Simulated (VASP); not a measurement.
# Ga2AsP (R3m) in VASP: a series of runs

One crystal, Ga2AsP, is run at these levels: PBEsol; tasks: single point.

All numbers are computed with VASP 6.6.1; they aren't measurements. Logs are shortened: lines on timing, memory, paths and dates and some standing lists are left out, and cuts for length are marked.

## (1) The structure

The structure is trigonal, space group R3m (No. 160). Conventional cell: a = 3.930 Å, b = 3.930 Å, c = 19.252 Å, α = 90.00°, β = 90.00°, γ = 120.00°. Around As (site symmetry 3m) lie 4 Ga at 2.42 to 2.45 Å. Ga (site symmetry 3m) has 1 P at 2.36 Å and 3 As at 2.42 Å as nearest neighbours. Ga (site symmetry 3m) has 3 P at 2.39 Å and 1 As at 2.45 Å as nearest neighbours. P (site symmetry 3m) has 4 Ga at 2.36 to 2.39 Å as nearest neighbours.

The cell comes from a database or a generator and needn't be the stable form of this composition.

## (2) Single point, PBEsol

File INCAR:

```
PREC = Accurate ; ENCUT = 460
EDIFF = 1E-4 ; ISMEAR = 0
SIGMA = 0.1 ; LREAL = False
LASPH = True ; NELM = 100
ALGO = Normal ; ISIF = 2
LWAVE = False ; LCHARG = False
GGA = PS ; ADDGRID = False
```

File KPOINTS:

```
regular mesh
0
Gamma
  6 6 6
```

File POSCAR:

```
Ga2AsP
1.0
    1.9651094380      1.1345564630      6.4172648725
   -1.9651094380      1.1345564630      6.4172648725
    0.0000000000     -2.2691129260      6.4172648725
As Ga P
1 2 1
Direct
    0.8750665300      0.8750665300      0.8750665300
    0.4975089600      0.4975089600      0.4975089600
    0.0024443000      0.0024443000      0.0024443000
    0.3749802200      0.3749802200      0.3749802200
```

Potentials or basis: VASP PAW PBE potentials, release 64 (As, Ga_d, P).

Command:

```console
> cat potpaw_PBE.64/As/POTCAR potpaw_PBE.64/Ga_d/POTCAR potpaw_PBE.64/P/POTCAR > POTCAR
> mpirun -np 1 vasp_std > vasp.out
```

OUTCAR:

```text
PREC = Accurate
   ENCUT = 460
   EDIFF = 1E-4
   ISMEAR = 0
   LREAL = False
   LASPH = True
   NELM = 100
   ISIF = 2
   GGA = PS

 Found     32 irreducible k-points:

 Following reciprocal coordinates:
            Coordinates               Weight
  0.000000  0.000000  0.000000      1.000000
  0.166667  0.000000 -0.000000      6.000000
  0.333333  0.000000  0.000000      6.000000
  0.500000  0.000000 -0.000000      3.000000
  0.166667  0.166667 -0.000000      6.000000
  0.333333  0.166667 -0.000000     12.000000
   k-points           NKPTS =     32   k-points in BZ     NKDIM =     32   number of bands    NBANDS=     22
   number of dos      NEDOS =    301   number of ions     NIONS =      4
   total plane-waves  NPLWV = 110592
   dimension x,y,z NGX =    48 NGY =   48 NGZ =   48
   dimension x,y,z NGXF=    96 NGYF=   96 NGZF=   96
   ions per type =               1   2   1
   NGX,Y,Z   is equivalent  to a cutoff of  11.72, 11.72, 11.72 a.u.
   NGXF,Y,Z  is equivalent  to a cutoff of  23.45, 23.45, 23.45 a.u.
 SYSTEM =  unknown system
   PREC   = accura    normal or accurate (medium, high low for compatibility)
   ISTART =      0    job   : 0-new  1-cont  2-samecut
   ICHARG =      2    charge: 1-file 2-atom 10-const
   ISPIN  =      1    spin polarized calculation?
   LNONCOLLINEAR =      F non collinear calculations
   LSORBIT =      F    spin-orbit coupling
   LASPH  =      T    aspherical Exc in radial PAW
   ENCUT  =  460.0 eV  33.81 Ry    5.81 a.u.  11.90 11.90 11.90*2*pi/ulx,y,z
   NELM   =    100;   NELMIN=  2; NELMDL= -5     # of ELM steps
   EDIFF  = 0.1E-03   stopping-criterion for ELM
   LREAL  =      F    real-space projection
   EDIFFG = 0.1E-02   stopping-criterion for IOM
   NSW    =      0    number of steps for IOM
   IBRION =     -1    ionic relax: 0-MD 1-quasi-New 2-CG
   NFREE  =      0    steps in history (QN), initial steepest desc. (CG)
   ISIF   =      2    stress and relaxation
   ISYM   =      2    0-nonsym 1-usesym 2-fastsym
   POTIM  = 0.5000    time-step for ionic-motion
   TEBEG  =    0.0;   TEEND  =   0.0 temperature during run
   PSTRESS=    0.0 pullay stress
   NELECT =      36.0000    total number of electrons
   NUPDOWN=      -1.0000    fix difference up-down
   EMIN   =  10.00;   EMAX   =-10.00  energy-range for DOS
   EFERMI =   0.00;   METHOD = LEGACY
   ISMEAR =     0;   SIGMA  =   0.10  broadening in eV -4-tet -1-fermi 0-gaus
   EFERMI_NEDOS =   21; number of points for ismear=-14 and -15
   IALGO  =     38    algorithm
   IMIX   =      4    mixing-type and parameters
     AMIX     =   0.40;   BMIX     =  1.00
     AMIX_MAG =   1.60;   BMIX_MAG =  1.00
  volume/ion in A,a.u.               =      21.46       144.83
  Fermi-wavevector in a.u.,A,eV,Ry     =   1.225381  2.315633 20.429929  1.501557
  Thomas-Fermi vector in A             =   2.360421
   LORBIT       =      0    0 simple, 1 ext, 2 COOP (PROOUT), +10 PAW based schemes
   GGA     = PS    functional components
   LHFCALC =     F    Hartree Fock is set to
   AEXX    =    0.0000 exact exchange contribution
   IVDW    =     0    specifies the selected vdW correction
   LEPSILON=     F    determine dielectric tensor
   LRPA    =     F    only Hartree local field effects (RPA)
 non-spin polarized calculation
 Gauss-broadening in eV      SIGMA  =   0.10
  energy-cutoff  :      460.00
  volume of cell :       85.84
 maximum number of plane-waves:      1942
   NGX = 23   NGY = 23   NGZ = 23

 number of electron      36.0000000 magnetization

 Free energy of the ion-electron system (eV)
  ---------------------------------------------------
  ext. energy  EPLUGINS =         0.00000000
  ---------------------------------------------------
  free energy    TOTEN  =       -18.95263811 eV

  energy without entropy =      -18.95263811  energy(sigma->0) =      -18.95263811

 E-fermi :   4.6838     XC(G=0):  -9.8854

 val. band max:        4.2298809278   @ k =   0.0000   0.0000   0.0000
 cond. band min:       5.1562628458   @ k =   0.0000   0.0000   0.0000
 fundamental gap:      0.9263819181
 Fermi energy:         4.6838253917

 k-point     1 :       0.0000    0.0000    0.0000
  band No.  band energies     occupation
      1     -10.6446      2.00000
      2     -10.5805      2.00000
      3     -10.5805      2.00000
      4     -10.5091      2.00000
      5     -10.5091      2.00000
      6     -10.4846      2.00000
[... 14 lines left out ...]
     21       7.8474      0.00000
     22       7.8573      0.00000

 k-point     2 :       0.1667    0.0000   -0.0000
  band No.  band energies     occupation
      1     -10.6452      2.00000
      2     -10.5906      2.00000
      3     -10.5725      2.00000
      4     -10.5130      2.00000
      5     -10.5068      2.00000
      6     -10.4853      2.00000
[... 14 lines left out ...]
     21       7.5862      0.00000
     22       8.5684      0.00000

 k-point     3 :       0.3333    0.0000    0.0000
  band No.  band energies     occupation
      1     -10.6557      2.00000
      2     -10.6036      2.00000
      3     -10.5586      2.00000
      4     -10.5197      2.00000
      5     -10.5001      2.00000
      6     -10.4974      2.00000
[... 14 lines left out ...]
     21       8.0843      0.00000
     22       9.7196      0.00000

 k-point     4 :       0.5000    0.0000   -0.0000
  band No.  band energies     occupation
      1     -10.6645      2.00000
      2     -10.6082      2.00000
      3     -10.5529      2.00000
      4     -10.5237      2.00000
      5     -10.5023      2.00000
      6     -10.4954      2.00000
[... 14 lines left out ...]
     21       8.8618      0.00000
     22       8.9180      0.00000

 k-point     5 :       0.1667    0.1667   -0.0000
  band No.  band energies     occupation
      1     -10.6454      2.00000
      2     -10.5902      2.00000
      3     -10.5729      2.00000
      4     -10.5127      2.00000
      5     -10.5072      2.00000
      6     -10.4856      2.00000
[... 14 lines left out ...]
     21       8.4220      0.00000
     22       8.4690      0.00000

 k-point     6 :       0.3333    0.1667   -0.0000
  band No.  band energies     occupation
      1     -10.6508      2.00000
      2     -10.6022      2.00000
      3     -10.5633      2.00000
      4     -10.5166      2.00000
      5     -10.5049      2.00000
      6     -10.4908      2.00000
[... 14 lines left out ...]
     21       8.0813      0.00000
     22       8.5484      0.00000

 [... further k-points ...]

------------------------ aborting loop because EDIFF is reached ----------------------------------------

  FORCE on cell =-STRESS in cart. coord.  units (eV):
  Direction    XX          YY          ZZ          XY          YZ          ZX
  --------------------------------------------------------------------------------------
  -------------------------------------------------------------------------------------
  Total       -0.2040113     -0.2040113     -0.2518001      0.0000000      0.0000000     -0.0000000
  in kB       -3.8075950     -3.8075950     -4.6995076      0.0000000      0.0000000     -0.0000000
  external PRESSURE =      -4.1048992 kB  Pullay stress =       0.0000000 kB

 VOLUME and BASIS-vectors are now :
 -----------------------------------------------------------------------------
  energy-cutoff  :      460.00
  volume of cell :       85.84
      direct lattice vectors                 reciprocal lattice vectors
     1.965109438  1.134556463  6.417264872     0.254438756  0.146900284  0.051943209
    -1.965109438  1.134556463  6.417264872    -0.254438756  0.146900284  0.051943209
     0.000000000 -2.269112926  6.417264872     0.000000000 -0.293800568  0.051943209

 POSITION                                       TOTAL-FORCE (eV/Angst)
 -----------------------------------------------------------------------------------
      0.00000      0.00000     16.84660         0.000000     -0.000000      0.022360
      0.00000      0.00000      9.57794         0.000000      0.000000     -0.026555
      0.00000      0.00000      0.04706         0.000000      0.000000      0.024517
      0.00000      0.00000      7.21904         0.000000     -0.000000     -0.020322
 -----------------------------------------------------------------------------------
    total drift:                                0.000000     -0.000000     -0.000500

  FREE ENERGIE OF THE ION-ELECTRON SYSTEM (eV)
  ---------------------------------------------------
  free  energy   TOTEN  =       -18.9526381075 eV

  energy  without entropy=      -18.9526381075  energy(sigma->0) =      -18.95263811
```

Wall time 38 s (1 thread of Intel Xeon 6975P-C (Granite Rapids), shared host); peak memory 0.34 GiB.

The run converged, but some of its settings lie outside the range that counts as converged, so its numbers aren't taken as properties of the crystal.

What came out:

| Item | Value |
| --- | --- |
| Free energy | -18.9526 eV |
| Pressure | -0.4 GPa |
| Largest force | 0.027 eV/Å |
| Band gap on the k mesh | 0.93 eV, direct |

Caveat: the PAW data sets were made with another functional, which shifts forces and pressure a little.

## (3) Single point, PBEsol

INCAR is that of step 2.

KPOINTS is that of step 2.

File POSCAR:

```
Ga2AsP
1.0
    1.9651094380      1.1345564630      6.4172648725
   -1.9651094380      1.1345564630      6.4172648725
    0.0000000000     -2.2691129260      6.4172648725
As Ga P
1 2 1
Direct
    0.8878140000      0.8587490000      0.8719230000
    0.5139120000      0.4620610000      0.5269520000
    0.0102050000      0.0016220000      0.0001780000
    0.3712030000      0.3707640000      0.3937200000
```

Potentials or basis: VASP PAW PBE potentials, release 64 (As, Ga_d, P).

Command:

```console
> cat potpaw_PBE.64/As/POTCAR potpaw_PBE.64/Ga_d/POTCAR potpaw_PBE.64/P/POTCAR > POTCAR
> mpirun -np 1 vasp_std > vasp.out
```

Wall time 1.8 min (1 thread of Intel Xeon 6975P-C (Granite Rapids), shared host); peak memory 0.42 GiB.

These settings aren't checked as converged: the numbers below hold their error.

What came out:

```
Free energy            : -18.8181 eV
Pressure               : 0.4 GPa
Largest force          : 1.549 eV/Å
Band gap on the k mesh : 0.94 eV, direct
```

Caveat: the PAW data sets were made with another functional, which shifts forces and pressure a little.

[end of part 1 of 3]
